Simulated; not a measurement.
Crystal: CS2.

```
S C
1.0
     3.64579   -2.99431    0.00000
     3.64579    2.99431    0.00000
     0.00000    0.00000    9.85126
S C
4 2
Direct
  0.18152 0.81848 0.88687
  0.31848 0.68152 0.38687
  0.68152 0.31848 0.61313
  0.81848 0.18152 0.11313
  0.50000 0.50000 0.50000
  0.00000 0.00000 0.00000
```

The cell comes from a database or a generator and needn't be the stable form of this composition.

Below is the output of the program for this cell. Logs are shortened: lines on timing, memory, paths and dates and some standing lists are left out, and cuts for length are marked.

```text
Warning: RAYON_NUM_THREADS=2 ignored (pool sized by the plan → 2); use --threads N
Engine: dft, x86_64-unknown-linux-gnu
Pseudopotentials: kind: paw
Pseudopotential: S, paw, valence charge 6, recommended cutoff 420 eV (normal), S.paw
Pseudopotential: C, paw, valence charge 4, recommended cutoff 420 eV (normal), C.paw
Functional definition: SPW92
  exchange = slater_x
  correlation = pw_c
Crystal: 6 atoms, lattice volume = 215.085 Å³
Basis set: ecut = 420 eV, 4159 PW (Γ)
Bands: 22, of which v1, the nominal top of the filled ones, is band 16 counted from 1 (15 counted from 0)
Symmetry: 8 space group operations
Space group: Cmce (ITA 64), of the structure as read, at distance tolerance 6.0e-5 Å
k-points: 26 of 108
Non-local potential: S, projectors of the file, l = 0: 2, l = 1: 2, l = 2: 2
Non-local potential: C, projectors of the file, l = 0: 2, l = 1: 2, l = 2: 1
PAW form: soft (Blöchl's): semilocal exchange-correlation on the pseudo side does not see the compensation charge
PAW frozen core: S, regenerated for the run's functional, and the local potential with it (the file was generated under x = pbe(κ = 0.804, μ = 0.2195149727645171), c = pbe(β = 0.06672455060314922))
PAW frozen core: C, regenerated for the run's functional, and the local potential with it (the file was generated under x = pbe(κ = 0.804, μ = 0.2195149727645171), c = pbe(β = 0.06672455060314922))
PAW one-centre angular grid: S, 110 points (default); XC on 64 Gauss nodes
PAW one-centre angular grid: C, 110 points (default); XC on 64 Gauss nodes
Initial density: superposition of atomic densities (neutral atoms: chi_scale 0, normalization atom), corrected by the library's trained network
Initial wavefunctions: pseudopotential atomic-orbital guess
Functional: x = slater, c = lda
SCF iter   1: F=—  HF=-3960.828847 eV  |F-HF|=—  |Δ(HF+E_count)|=         —  Δρ=4.00e-3  dr2=2.57e-2  ethr=1.77e-3  ⟨swp⟩=8.2  Hψ=3244  notcnv=0
preconditioner: auto → Resta (q_TF=auto, 1.986 Å⁻¹)  ε∞=3.0  [insulator: Δε(μ)=3.346 eV  Ē_g=10.010 eV  σ=0.050 eV  W_gap=1.00  n_scr=32 (ndim 8)  ℏωp=14.3 eV  f_vac=0.192  D(μ)=0.00/eV (n_scr^D=0)  ε∞_Penn≈3.0]
[... 271 lines left out ...]
  E_xc         = -472.608778
  E_vxc        = -459.204343  (∫ρ·V_xc dr)
  E_paw        = -2458.543848  (= ΣΔE_a)
  E_vpaw       = -36.706506  (= ΣTr[D̂ρ^β])
  E_aug_tail   = 0.000022  (compensation charges beyond the density's cutoff)
  E_ewald      = -1092.264814
  E_core_change = 0.738455  (= ΣΔE_core)
  E_smearing   = -0.000000  (= −TS)
  E_closure    = -0.000000  (closes the sum)
  Σ components = -3961.289113   (vs F -3961.289113, Δ=0.00e0)
--- Forces (eV/Å), atoms counted from 1 ---
  atom   1  S      0.00000000    -0.00278891    -0.00258204
  atom   2  S     -0.00000000     0.00278891    -0.00258204
  atom   3  S      0.00000000    -0.00278891     0.00258204
  atom   4  S     -0.00000000     0.00278891     0.00258204
  atom   5  C      0.00000000     0.00000000    -0.00000000
  atom   6  C      0.00000000     0.00000000     0.00000000
  max |Σ_I F_I| component: 1.73e-18 eV/Å
--- Stress (GPa, compression-positive) ---
       -0.001816       0.000000      -0.000000
        0.000000       0.003542       0.000000
       -0.000000       0.000000       0.018338
  P = ⅓ Tr σ = 0.0067 GPa (0.067 kbar)
--- Band table (eV; the first three rows and the last of 26) ---
  k-point 0: bands = ["-13.6221", "-13.3864", "-11.4311", "-10.9939", "-5.1219", "-3.9179", "-3.5158", "-2.0463", "-1.0200", "-0.9132", "-0.8160", "-0.6111", "0.7778", "1.0210", "1.0731", "1.7672", "4.3310", "4.4540", "5.4574", "5.7693", "7.5304", "7.5976"]
  k-point 1: bands = ["-13.5698", "-13.4529", "-11.3163", "-11.0988", "-4.9434", "-4.4584", "-2.8820", "-2.2412", "-1.0917", "-1.0091", "-0.7721", "-0.6709", "0.8836", "1.0416", "1.1898", "1.5544", "4.6300", "4.7162", "5.1835", "5.3691", "7.9665", "8.0356"]
  k-point 2: bands = ["-13.5524", "-13.3437", "-11.4015", "-11.0272", "-5.1054", "-4.0194", "-3.4159", "-2.2602", "-1.3556", "-1.2798", "-0.9264", "-0.7417", "0.9669", "1.1505", "1.2265", "1.7562", "4.4281", "4.6067", "5.4155", "5.6098", "7.8818", "8.2124"]
  k-point 25: bands = ["-13.0979", "-13.0585", "-11.1940", "-11.1558", "-4.7073", "-4.6808", "-2.7212", "-2.7020", "-2.5637", "-2.4514", "-1.8030", "-1.6791", "0.4190", "0.4743", "0.9405", "1.3231", "4.7675", "5.1664", "5.8369", "6.1369", "7.5948", "7.8211"]
--- Relaxed structure (18 steps of the walk, 16 accepted, 2 SCFs on fresh bases) ---
  F+E_penalty+E_count = -3961.28911299 eV   max|allowed force component| = 2.789e-3 eV/Å   (the final SCF, on the basis selected at the relaxed cell)
  cell:  # Å, volume = 131.3799 Å³
    - [2.8370763409027626, -2.59688119476958, 0.0]
    - [2.8370763409027626, 2.59688119476958, 0.0]
    - [0.0, 0.0, 8.91611668258057]
  atoms:
    - { symbol: S, position: [0.19720093593077642, 0.8027990640692237, 0.8690633904470678] }
    - { symbol: S, position: [0.3027990640692238, 0.6972009359307765, 0.36906339044706765] }
    - { symbol: S, position: [0.6972009359307765, 0.3027990640692238, 0.6309366095529323] }
    - { symbol: S, position: [0.8027990640692237, 0.19720093593077642, 0.13093660955293224] }
    - { symbol: C, position: [0.5000000000000001, 0.5000000000000001, 0.5000000000000001] }
    - { symbol: C, position: [-1.0700049552790383e-33, -1.0700049552790383e-33, -3.6685747226149355e-20] }
```

Q: Write the input and the command behind it.

A: Relaxation of cell and atoms with LDA, no spin polarisation. The files as run (others can give the same):

input.yaml
```yaml
crystal:
  lattice:
    - [3.645788, -2.994314, 0.0]
    - [3.645788, 2.994314, 0.0]
    - [0.0, 0.0, 9.851257]
  atoms:
    - { symbol: S, position: [0.181521, 0.818479, 0.886867] }
    - { symbol: S, position: [0.318479, 0.681521, 0.386867] }
    - { symbol: S, position: [0.681521, 0.318479, 0.613133] }
    - { symbol: S, position: [0.818479, 0.181521, 0.113133] }
    - { symbol: C, position: [0.5, 0.5, 0.5] }
    - { symbol: C, position: [0.0, 0.0, 0.0] }
hamiltonian:
  xc: lda
  pseudopotentials: { kind: paw }
kpoints:
  mp_grid: { grid: [6, 6, 3] }
scf:
  occupations: { method: fermi_dirac, width: 0.05 }
output:
  forces: true
  stress: true
  eigenvalues: true
  write_density: true
  write_potential: true
  elf: true
  volumetric_format: npy
relax:
  f_tol: 0.01
  max_steps: 40
  cell: { stress_tol: 0.05 }
```

Potentials or basis: built-in PAW.
Command:
```sh
$ dft run input.yaml --threads 2 --pin off --max-ram 5632MiB --backend cpu --events-out ev --progress --plain --runs-dir out
```

Caveat: the volume moved by over 15 %; odd divisions of the mesh miss points on the zone boundary, where band edges often lie, so the gap on the mesh can be too wide; the plane-wave basis is chosen anew once the cell has moved, so the energies of steps on either side of that aren't comparable; the PAW data sets come from PBE, with cores solved anew for the run's functional, which leaves a small shift of forces and pressure.

Timing: a run of the LDA cell relaxation behind this (6 atoms in its input) took 85 s (wall time) on 2 threads of Intel Xeon at 2.7 GHz, with a peak memory of 0.5 GiB. The host was shared, so the time is rough. The program was a development build.
